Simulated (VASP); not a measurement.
A run of VASP 6.6.1 is set up as follows.

INCAR

```
SYSTEM = LiTaO3
PREC = Accurate ; ENCUT = 600
EDIFF = 1E-6 ; ISMEAR = 0
SIGMA = 0.03 ; LREAL = .False.
LASPH = .True. ; NELM = 80
ALGO = Normal ; ISIF = 3
LWAVE = .False. ; LCHARG = .False.
GGA = PE ; IVDW = 12
IBRION = 2 ; NSW = 90
EDIFFG = -0.01 ; KPAR = 4
```

Contents of KPOINTS:

```
regular mesh
0
Gamma
  6 6 6
  0 0 0
```

POSCAR

```
LiTaO3
1.0
    2.5770000000      1.4878316437      4.5943333333
   -2.5770000000      1.4878316437      4.5943333333
    0.0000000000     -2.9756632874      4.5943333333
Li Ta O
2 2 6
Direct
    0.2808000000      0.2808000000      0.2808000000
    0.7808000000      0.7808000000      0.7808000000
    0.0009000000      0.0009000000      0.0009000000
    0.5009000000      0.5009000000      0.5009000000
    0.1192700000      0.3637000000      0.7264300000
    0.7264300000      0.1192700000      0.3637000000
    0.3637000000      0.7264300000      0.1192700000
    0.2264300000      0.8637000000      0.6192700000
    0.8637000000      0.6192700000      0.2264300000
    0.6192700000      0.2264300000      0.8637000000
```

Potentials or basis: VASP PAW PBE potentials, release 64 (Li_sv, Ta_pv, O).

Command:

```sh
$ cat potpaw_PBE.64/Li_sv/POTCAR potpaw_PBE.64/Ta_pv/POTCAR potpaw_PBE.64/O/POTCAR > POTCAR
$ mpirun -np 4 vasp_std > vasp.out
```

(1) What does it give for the dispersion energy per atom?

(2) Estimate the relaxed volume.

(3) Estimate the band gap on the k mesh.

Answers

(1) -0.222 eV.

(2) 10.54 Å³/atom.

(3) 3.80 eV, indirect (least direct gap 3.82 eV).

Caveat: the cutoff is under 1.25 times the usual one of these potentials, so pressure, stress and relaxed cells hold a basis-set (Pulay) error; spin-orbit coupling is left out, which moves the levels of the heavy elements.

Timing: the PBE+D3(BJ) cell relaxation behind this (10 atoms in its input) needed 7 min on 4 MPI ranks of AMD EPYC 7R13 (Zen 3). The host was shared with other jobs.
